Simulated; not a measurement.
# NbRu3 (Pm-3m): relaxation of cell and atoms with r2SCAN+U

Aim: the relaxation of cell and atoms of NbRu3 with r2SCAN+U.

Program: an electronic-structure code. These are calculated values, not measurements. Logs are shortened: lines on timing, memory, paths and dates and some standing lists are left out, and cuts for length are marked.

**1. The crystal as given**

The structure is cubic, space group Pm-3m (No. 221). Conventional cell: a = 3.885 Å, b = 3.885 Å, c = 3.885 Å, α = 90.00°, β = 90.00°, γ = 90.00°. Around Ru (site symmetry 4/mmm) lie 8 Ru at 2.75 Å and 4 Nb at 2.75 Å. Nb (site symmetry m-3m) has 12 Ru at 2.75 Å as nearest neighbours.

The cell comes from a database or a generator and needn't be the stable form of this composition.

**2. Relaxation of cell and atoms, r2SCAN+U**

The input, input.yaml:

```yaml
crystal:
  lattice:
    - [3.88511099, 0.0, 0.0]
    - [0.0, 3.88511099, 0.0]
    - [0.0, 0.0, 3.88511099]
  atoms:
    - { symbol: Ru, position: [0.5, 0.0, 0.5] }
    - { symbol: Ru, position: [0.5, 0.5, 0.0] }
    - { symbol: Ru, position: [0.0, 0.5, 0.5] }
    - { symbol: Nb, position: [0.0, 0.0, 0.0] }
hamiltonian:
  xc: r2scan
  pseudopotentials: { kind: paw }
  hubbard:
    sites:
      - { species: Nb, l: d, u_eff: 8.0 }
      - { species: Ru, l: d, u_eff: 8.0 }
kpoints:
  mp_grid: { grid: [5, 5, 5] }
scf:
  occupations: { method: fermi_dirac, width: 0.05 }
output:
  forces: true
  stress: true
  eigenvalues: true
relax:
  f_tol: 0.01
  max_steps: 40
  cell: { stress_tol: 0.05 }
```

Potentials or basis: built-in PAW.

Command:

```console
$ dft run input.yaml --threads 2 --pin off --max-ram 5632MiB --backend cpu --events-out ev --progress --plain --runs-dir out
```

What it wrote:

```text
Warning: RAYON_NUM_THREADS=2 ignored (pool sized by the plan → 2); use --threads N
Ru: projections on atomic orbitals take those of the free atom [Ar 3d10] 4s2 4p6 4d7 5s1, of charge +0.00 (hamiltonian.pseudopotentials.projection_atoms); the dataset's partial waves leave at most 8.1e-6 of an orbital's norm unspanned inside its sphere
Nb: projections on atomic orbitals take those of the free atom [Ar 3d10] 4s2 4p6 4d4 5s1, of charge +0.00 (hamiltonian.pseudopotentials.projection_atoms); the dataset's partial waves leave at most 4.9e-6 of an orbital's norm unspanned inside its sphere
Engine: dft, aarch64-unknown-linux-gnu
Pseudopotentials: kind: paw
Pseudopotential: Ru, paw, valence charge 16, recommended cutoff 500 eV (meta_gga), Ru.paw
Pseudopotential: Nb, paw, valence charge 13, recommended cutoff 500 eV (meta_gga), Nb.paw
Functional definition: r2SCAN
  parameter k0 = 0.174
  parameter k1 = 0.065
  parameter a1 = 4.9479
  exchange = r2scan_x(k0 = k0, k1 = k1, a1 = a1)
  correlation = r2scan_c
Crystal: 4 atoms, lattice volume = 58.642 Å³
Basis set: ecut = 500 eV, 1503 PW (Γ), exchange–correlation on 120×120×120 points (64 copies of the dense FFT grid, shifted against one another)
Bands: 37, of which v1, the nominal top of the filled ones, is band 31 counted from 1 (30 counted from 0)
Symmetry: 48 space group operations
Space group: Pm-3m (ITA 221), of the structure as read, at distance tolerance 3.9e-5 Å
k-points: 10 of 125
Non-local potential: Ru, projectors of the file, l = 0: 3, l = 1: 2, l = 2: 2, l = 3: 1
Non-local potential: Nb, projectors of the file, l = 0: 3, l = 1: 2, l = 2: 2, l = 3: 1
PAW form: soft (Blöchl's): semilocal exchange-correlation on the pseudo side does not see the compensation charge
PAW frozen core: Ru, regenerated for the run's functional (the file was generated under x = pbe(κ = 0.804, μ = 0.2195149727645171), c = pbe(β = 0.06672455060314922))
PAW frozen core: Nb, regenerated for the run's functional (the file was generated under x = pbe(κ = 0.804, μ = 0.2195149727645171), c = pbe(β = 0.06672455060314922))
PAW one-centre angular grid: Ru, 590 points (default); XC on 160 Gauss nodes
PAW one-centre angular grid: Nb, 590 points (default); XC on 160 Gauss nodes
Initial density: superposition of atomic densities (chi_scale 0.1, normalization cell, long waves kept (reshape's long-wave potential 0.00 eV rms))
Initial wavefunctions: pseudopotential atomic-orbital guess
Functional: x = r2scan, c = r2scan; τ floored in thin density (d = 2e-4 eV/Å³)
SCF iter   1: F=—  HF=-22204.773219 eV  |F-HF|=—  |Δ(HF+E_count)|=         —  Δρ=8.90e-2  dr2=4.90e0  dr2_τ=1.57e-1  ethr=3.10e-3  ⟨swp⟩=5.0  Hψ=1174  notcnv=0
preconditioner: auto → Kerker (q_TF=auto, 2.746 Å⁻¹)  [metal: Δε(μ)=0.050 eV  Ē_g=5.439 eV  σ=0.050 eV  W_gap=0.24  n_scr=18 (ndim 8)  ℏωp=26.1 eV  f_vac=0.000  D(μ)=7.12/eV (n_scr^D=92)]
SCF iter   2: F=—  HF=-22204.399282 eV  |F-HF|=—  |Δ(HF+E_count)|=   3.74e-1  Δρ=5.64e-2  dr2=3.18e0  dr2_τ=8.04e-2  ethr=3.10e-3  ⟨swp⟩=2.4  Hψ=697  notcnv=0  defer=12
preconditioner: auto → Resta (q_TF=auto, 2.746 Å⁻¹)  ε∞=24.4  [insulator: Δε(μ)=0.119 eV  Ē_g=5.393 eV  σ=0.050 eV  W_gap=0.51  n_scr=18 (ndim 8)  ℏωp=26.1 eV  f_vac=0.000  D(μ)=3.10/eV (n_scr^D=26)  ε∞_Penn≈24.4]
SCF iter   3: F=—  HF=-22204.310156 eV  |F-HF|=—  |Δ(HF+E_count)|=   8.91e-2  Δρ=2.81e-2  dr2=5.35e-1  dr2_τ=6.63e-2  ethr=3.10e-3  ⟨swp⟩=2.6  Hψ=596  notcnv=0  defer=12
SCF iter   4: F=—  HF=-22204.620465 eV  |F-HF|=—  |Δ(HF+E_count)|=   3.10e-1  Δρ=2.45e-2  dr2=5.51e-1  dr2_τ=4.87e-2  ethr=8.76e-4  ⟨swp⟩=2.9  Hψ=710  notcnv=0  defer=12
SCF iter   5: F=—  HF=-22204.766332 eV  |F-HF|=—  |Δ(HF+E_count)|=   1.46e-1  Δρ=1.21e-2  dr2=5.90e-2  dr2_τ=1.72e-2  ethr=8.76e-4  ⟨swp⟩=3.2  Hψ=573  notcnv=0  defer=12
SCF iter   6: F=—  HF=-22204.956503 eV  |F-HF|=—  |Δ(HF+E_count)|=   1.90e-1  Δρ=1.07e-2  dr2=3.65e-2  dr2_τ=6.46e-3  ethr=9.68e-5  ⟨swp⟩=3.0  Hψ=646  notcnv=0  defer=12
SCF iter   7: F=—  HF=-22205.128391 eV  |F-HF|=—  |Δ(HF+E_count)|=   1.72e-1  Δρ=1.18e-2  dr2=1.37e-1  dr2_τ=5.35e-3  ethr=5.99e-5  ⟨swp⟩=3.3  Hψ=757  notcnv=0  defer=9
SCF iter   8: F=—  HF=-22205.126933 eV  |F-HF|=—  |Δ(HF+E_count)|=   1.46e-3  Δρ=1.02e-2  dr2=1.35e-1  dr2_τ=3.75e-3  ethr=5.99e-5  ⟨swp⟩=3.1  Hψ=818  notcnv=0  defer=9
SCF iter   9: F=—  HF=-22205.148228 eV  |F-HF|=—  |Δ(HF+E_count)|=   2.13e-2  Δρ=2.75e-3  dr2=2.58e-3  dr2_τ=1.69e-4  ethr=5.99e-5  ⟨swp⟩=3.4  Hψ=781  notcnv=0  defer=8
SCF iter  10: F=—  HF=-22205.166501 eV  |F-HF|=—  |Δ(HF+E_count)|=   1.83e-2  Δρ=1.86e-3  dr2=2.09e-3  dr2_τ=7.35e-5  ethr=4.23e-6  ⟨swp⟩=2.5  Hψ=814  notcnv=0  defer=9
[... 65 lines left out ...]
preconditioner: auto → Resta (q_TF=auto, 2.714 Å⁻¹)  ε∞=20.8  [insulator: Δε(μ)=0.161 eV  Ē_g=5.658 eV  σ=0.050 eV  W_gap=0.59  n_scr=18 (ndim 8)  ℏωp=25.2 eV  f_vac=0.000  D(μ)=3.98/eV (n_scr^D=32)  ε∞_Penn≈20.8]
SCF iter   2: F=—  HF=-22205.329676 eV  |F-HF|=—  |Δ(HF+E_count)|=   7.74e-4  Δρ=3.43e-4  dr2=2.86e-6  dr2_τ=3.39e-5  ethr=1.78e-8  ⟨swp⟩=2.2  Hψ=553  notcnv=0
SCF iter   3: F=—  HF=-22205.330017 eV  |F-HF|=—  |Δ(HF+E_count)|=   3.41e-4  Δρ=2.26e-5  dr2=7.00e-8  dr2_τ=1.25e-7  ethr=4.69e-9  ⟨swp⟩=2.1  Hψ=564  notcnv=0
SCF iter   4: F=—  HF=-22205.330018 eV  |F-HF|=—  |Δ(HF+E_count)|=   8.46e-7  Δρ=7.08e-6  dr2=1.85e-8  dr2_τ=3.48e-9  ethr=1.15e-10  ⟨swp⟩=2.9  Hψ=732  notcnv=0
SCF iter   5: F=—  HF=-22205.330018 eV  |F-HF|=—  |Δ(HF+E_count)|=   2.54e-8  Δρ=2.31e-6  dr2=1.93e-9  dr2_τ=1.60e-10  ethr=3.03e-11  ⟨swp⟩=2.0  Hψ=637  notcnv=0
SCF iter   6: F=—  HF=-22205.330018 eV  |F-HF|=—  |Δ(HF+E_count)|=   3.22e-9  Δρ=6.64e-7  dr2=1.85e-10  dr2_τ=1.88e-11  ethr=3.16e-12  ⟨swp⟩=2.0  Hψ=659  notcnv=0
SCF iter   7: F=-22205.330018 eV  HF=-22205.330018 eV  |F-HF|=7.28e-12  |Δ(HF+E_count)|=  1.56e-10  Δρ=1.73e-7  dr2=2.13e-11  dr2_τ=1.44e-12  ethr=1.00e-12  ⟨swp⟩=5.0  Hψ=1369  notcnv=0
SCF 6 converged in 7 iterations: F = -22205.330018 eV  dr2 = 2.13e-11
relax step   6: F+E_penalty+E_count = -22205.33001776 eV  Δ(F+E_penalty+E_count) = -3.510e-3 eV  max|allowed force component| = 1.039e-29 eV/Å  Δτ_max = 0.0000 Å  P = +0.040 GPa  Ω = 62.975 Å³  stress off target by 3.96e-2 GPa  SCF on the basis re-selected at this cell (its energy is not comparable with the rows above)  (7 SCF iters)
basis re-selected at this cell: Δ(F+E_penalty+E_count) = -3.510e-3 eV, ΔP = +0.042 GPa vs the last step (what re-selecting the basis moved, of the pressure what is left beyond the Pulay correction that the steps carried, after the strain that the cell walked since its last selection, with what the two solves' SCF thresholds leave and, on support functions, any second-order correction that the steps lacked; it is no measure of the basis error at this ecutwfc). This SCF's stress stands 3.96e-2 GPa from its target on what of the cell is left free (relax.cell.stress_tol is 5.00e-2 GPa) and its largest allowed force component is 1.04e-29 eV/Å (relax.f_tol is 1.00e-2 eV/Å): within both
SCF converged after 7 iterations
Free energy (F): -22205.330018 eV
Harris-Foulkes:  -22205.330018 eV  (|F-HF|=7.28e-12)
Internal energy: -22205.299267 eV  (E = F + TS)
E sigma→0 (E₀):  -22205.314642 eV
Entropy (-TS):   -0.030751 eV (-7.688 meV/atom)
Fermi energy:    19.357690 eV
--- Per-component energies (eV) ---
  E_band       = -421.327068
  E_kinetic    = 1947.545374
  E_local      = -4964.202002  (includes V_loc(G=0)·N_el)
  E_nonlocal   = 1159.486618
  E_hartree    = 1628.099402
  E_xc         = -721.317409
  E_vxc        = -1034.215070  (∫ρ·V_xc dr)
  E_hubbard    = 24.960031  (on-site DFT+U / exact-exchange correction)
  E_vhub       = -54.358871  (the Hubbard potential's part of the band-sum identity)
  E_paw        = -13532.824949  (= ΣΔE_a)
  E_vpaw       = -802.288828  (= ΣTr[D̂ρ^β])
  E_aug_tail   = 0.000277  (compensation charges beyond the density's cutoff)
  E_vtau       = 70.506785  (kinetic-family band-sum trace: ∫τ·v_τ [+ j·A + Jᵃ·Aᵃ] dr)
  E_ewald      = -7745.921311
  E_core_change = -1.125298  (= ΣΔE_core)
  E_smearing   = -0.030751  (= −TS)
  E_closure    = 0.000000  (closes the sum)
  Σ components = -22205.330018   (vs F -22205.330018, Δ=0.00e0)
--- Forces (eV/Å), atoms counted from 1 ---
  atom   1  Ru    -0.00000000     0.00000000    -0.00000000
  atom   2  Ru    -0.00000000     0.00000000    -0.00000000
  atom   3  Ru     0.00000000     0.00000000    -0.00000000
  atom   4  Nb     0.00000000    -0.00000000     0.00000000
  max |Σ_I F_I| component: 3.00e-29 eV/Å
--- Stress (GPa, compression-positive) ---
        0.039621       0.000000      -0.000000
        0.000000       0.039621      -0.000000
       -0.000000      -0.000000       0.039621
  P = ⅓ Tr σ = 0.0396 GPa (0.396 kbar)
--- Band table (eV; the first three rows and the last of 10) ---
  k-point 0: bands = ["-53.3754", "-53.2411", "-53.2411", "-38.6427", "-23.0023", "-23.0023", "-23.0023", "-22.4329", "-22.4329", "-22.4329", "-22.3998", "-22.3998", "-22.3998", "-13.8111", "-13.8111", "-13.8111", "11.6454", "12.7459", "13.1023", "13.1023", "14.0716", "14.0716", "14.0716", "17.5955", "17.5955", "17.9660", "17.9660", "17.9660", "19.1391", "22.4985", "22.4985", "22.4985", "22.9290", "22.9290", "22.9290", "23.5942", "23.5942"]
  k-point 1: bands = ["-53.3649", "-53.2478", "-53.2470", "-38.6361", "-22.9831", "-22.9831", "-22.9704", "-22.4453", "-22.4453", "-22.4369", "-22.4316", "-22.4081", "-22.4081", "-13.8395", "-13.8250", "-13.8250", "12.0038", "13.1837", "13.3467", "13.5209", "14.2462", "14.4257", "14.4257", "17.1741", "17.5796", "17.6421", "18.1559", "18.1559", "18.6830", "20.2893", "20.2893", "21.7231", "22.0670", "22.0670", "22.4642", "22.9305", "24.0050"]
  k-point 2: bands = ["-53.3454", "-53.2597", "-53.2586", "-38.6207", "-22.9477", "-22.9477", "-22.9068", "-22.5084", "-22.4790", "-22.4790", "-22.4296", "-22.4117", "-22.4117", "-13.8880", "-13.8469", "-13.8469", "12.7617", "13.5856", "14.3003", "14.5053", "14.6105", "15.3556", "15.3556", "16.7645", "17.0461", "17.1657", "17.6864", "17.6864", "18.0056", "18.7539", "19.2897", "19.2897", "20.7718", "20.7718", "22.4193", "22.9330", "23.5414"]
  k-point 9: bands = ["-53.3045", "-53.2929", "-53.2929", "-38.6798", "-23.2608", "-22.7033", "-22.7033", "-22.6973", "-22.6803", "-22.6803", "-22.2824", "-22.2824", "-22.2777", "-13.8464", "-13.8292", "-13.8292", "12.9266", "14.7730", "14.8691", "14.8691", "15.1341", "15.6878", "15.6878", "15.8523", "15.8523", "16.2272", "17.1020", "17.1020", "19.7535", "20.1049", "20.2206", "20.2206", "21.7587", "21.7933", "21.7933", "22.9792", "22.9792"]
Occupation matrices written to <dir>
--- Relaxed structure (5 steps of the walk, 5 accepted, 1 SCFs on fresh bases) ---
  F+E_penalty+E_count = -22205.33001776 eV   max|allowed force component| = 1.039e-29 eV/Å   (the final SCF, on the basis selected at the relaxed cell)
  cell:  # Å, volume = 62.9745 Å³
    - [3.978521256039636, 1.2839532962581582e-34, -4.49383653690355e-34]
    - [3.851859888774472e-34, 3.978521256039636, 1.283953296258157e-34]
    - [-9.62964972193618e-34, 1.283953296258157e-34, 3.978521256039636]
  atoms:
    - { symbol: Ru, position: [0.5, 3.356442248013247e-36, 0.5] }
    - { symbol: Ru, position: [0.5, 0.5, -1.2455083549029632e-47] }
    - { symbol: Ru, position: [-1.910590202723877e-35, 0.5, 0.5] }
    - { symbol: Nb, position: [2.9433416636415297e-35, -3.7953616189242286e-35, 4.131005843738938e-36] }
```

Wall time 15 s (2 threads of Arm Neoverse V1, shared host); peak memory 0.47 GiB.

What came out:

| Quantity | Value |
| --- | --- |
| Free energy | -22205.3300 eV |
| Relaxed volume | 15.74 Å³/atom |
| Relaxed cell | a = 3.979 Å, b = 3.979 Å, c = 3.979 Å, α = 90.00°, β = 90.00°, γ = 90.00° |
| Space group after relaxing (to 0.05 Å) | Pm-3m (No. 221) |
| Energy gained by relaxing | 40.5 meV/atom |
| Ionic steps | 6 |
| Pressure after relaxing | 0.0 GPa |
| Band gap on the k mesh | none (metal or under the smearing width) |

The path:
```csv
step,energy change (eV),largest force (eV/Å),volume (Å³)
1,0.0000,0.0000,58.64
2,-0.0960,0.0000,65.94
3,-0.1572,0.0000,63.37
4,-0.1586,0.0000,62.93
5,-0.1586,0.0000,62.97
6,-0.1621,0.0000,62.97
```

Final structure:
```
CELL_PARAMETERS angstrom
3.97852 0.00000 0.00000
0.00000 3.97852 0.00000
0.00000 0.00000 3.97852
ATOMIC_POSITIONS crystal
Ru 0.50000 0.00000 0.50000
Ru 0.50000 0.50000 0.00000
Ru 0.00000 0.50000 0.50000
Nb 0.00000 0.00000 0.00000
```

Levels at points of the mesh, in eV from the Fermi level:
| k point | band 29 | band 30 | band 31 | band 32 | band 33 | band 34 |
| --- | --- | --- | --- | --- | --- | --- |
| (0.00, 0.00, 0.00) | -0.22 | 3.14 | 3.14 | 3.14 | 3.57 | 3.57 |

Eigenvalues of the final occupation matrices:
| site | spin | trace | eigenvalues |
| --- | --- | --- | --- |
| site 1 | 1 | 3.75 | 0.51 0.51 0.87 0.92 0.94 |
| site 2 | 1 | 3.75 | 0.51 0.51 0.87 0.92 0.94 |
| site 3 | 1 | 3.75 | 0.51 0.51 0.87 0.92 0.94 |
| site 4 | 1 | 1.78 | 0.09 0.09 0.53 0.53 0.53 |

Caveat: the plane-wave basis is chosen anew once the cell has moved, so the energies of steps on either side of that aren't comparable; U without spin polarisation on a metal has little footing; the PAW data sets come from PBE, with cores solved anew for the run's functional, which leaves a small shift of forces and pressure; the U is typed as a test and isn't derived for this compound.
